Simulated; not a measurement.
Set up this calculation, as the native input.

- Task: single point
- Functional: PBE
- Potentials or basis: built-in PAW
- Cutoff: 420 eV (not typed: the program's choice for these potentials)
- k mesh: 8 × 8 × 8
- Occupations: gaussian, width 0.024 eV
- Spin: no spin polarisation

Crystal: HgSe.

```
Hg Se
1.0
     0.00000    2.90461    2.90461
     2.90461    0.00000    2.90461
     2.90461    2.90461    0.00000
Hg Se
1 1
Direct
  0.00000 0.00000 0.00000
  0.50000 0.50000 0.50000
```

Measurements of this composition are mostly on another form, of space group No. 216.

These files were run (other wordings do the same):

input.yaml

```yaml
crystal:
  lattice:
    - [0.0, 2.904612, 2.904612]
    - [2.904612, 0.0, 2.904612]
    - [2.904612, 2.904612, 0.0]
  atoms:
    - { symbol: Hg, position: [0.0, 0.0, 0.0] }
    - { symbol: Se, position: [0.5, 0.5, 0.5] }
hamiltonian:
  xc: pbe
  pseudopotentials: { kind: paw }
kpoints:
  mp_grid: { grid: [8, 8, 8] }
scf:
  occupations: { method: gaussian, width: 0.024 }
output:
  forces: true
  stress: true
  eigenvalues: true
  write_density: true
  write_potential: true
  elf: true
  volumetric_format: npy
```

Potentials or basis: built-in PAW.

Run with:

```bash
$ dft run input.yaml --threads 2 --pin off --max-ram 5632MiB --backend cpu --events-out ev --progress --plain --runs-dir out
```

Results of the run:

| Item | Value |
| --- | --- |
| Pressure | -0.4 GPa |
| Band gap on the k mesh | none (metal or under the smearing width) |

Wall time 1.4 s on 2 threads of Arm Neoverse V1, with other jobs on the host, peak memory 0.33 GiB.
